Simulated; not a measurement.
Ti$_{2}$Sn

```
Ti Sn
1.0
     4.65300    0.00000    0.00000
    -2.32650    4.02962    0.00000
     0.00000    0.00000    5.70000
Ti Sn
4 2
Direct
  0.33333 0.66667 0.75000
  0.66667 0.33333 0.25000
  0.00000 0.00000 0.00000
  0.00000 0.00000 0.50000
  0.33333 0.66667 0.25000
  0.66667 0.33333 0.75000
```

Atoms are numbered in the order listed.

The geometry is COD entry 1527932, unchecked; take it as a test cell.

Spin–orbit coupling is left out, though it moves levels of the heavy atoms by tenths of an eV or more.

All numbers are computed: DFT, PBE, all-electron LAPW, scalar-relativistic; DFT, PBE, PAW with the program's default frozen-core files, scalar-relativistic; DFT, PBE, all-electron PAW with datasets made for the crystal, scalar-relativistic.

For LAPW: a Γ-centred 7×7×5 k mesh, Fermi–Dirac smearing of 0.05 eV, basis error target 1 meV/atom, no spin polarisation. PAW takes a cutoff of 420 eV at this cell. The crystal-made all-electron datasets (AE datasets) take a cutoff of 260 eV at this cell. The runs share mesh, smearing and spin set-up. Values come from LAPW unless marked.

No spin–orbit coupling: at heavy atoms the gradients can be off by tens of per cent for that reason.

```yaml
Pressure_at_this_cell: 4.29 GPa
Band_gap: 0.12 eV (so small a gap may close at points that the mesh and path miss)
Stress_xx_yy_zz_compression_positive: 6.71, 6.71, -0.55 GPa
Smallest_direct_gap_on_the_path: 0.37 eV
Löwdin_charges_with_0.40_e_of_the_cell_spilling_out_of_the_atomic_basis_so_their_sizes_and_signs_hang_on_that_basis: Ti1 0.43, Ti3 0.39, Sn5 -0.62 e
Bader_charges_from_the_PAW_run: Ti1 +0.72, Ti3 +0.73, Sn5 -1.45 e
Field_gradients_Vzz_crystal-made_datasets: Ti1 5.08 (η = 0.00), Ti3 -1.48 (η = 0.00), Sn5 7.50 (η = 0.00) in 10²¹ V/m²
Volume_per_atom: 17.81 Å³
```

Time and hardware: 3 timed runs behind this (inputs of 6 atoms) took 17 to 30 s of wall time each, on 2 threads (processor not recorded). The program was a development build.
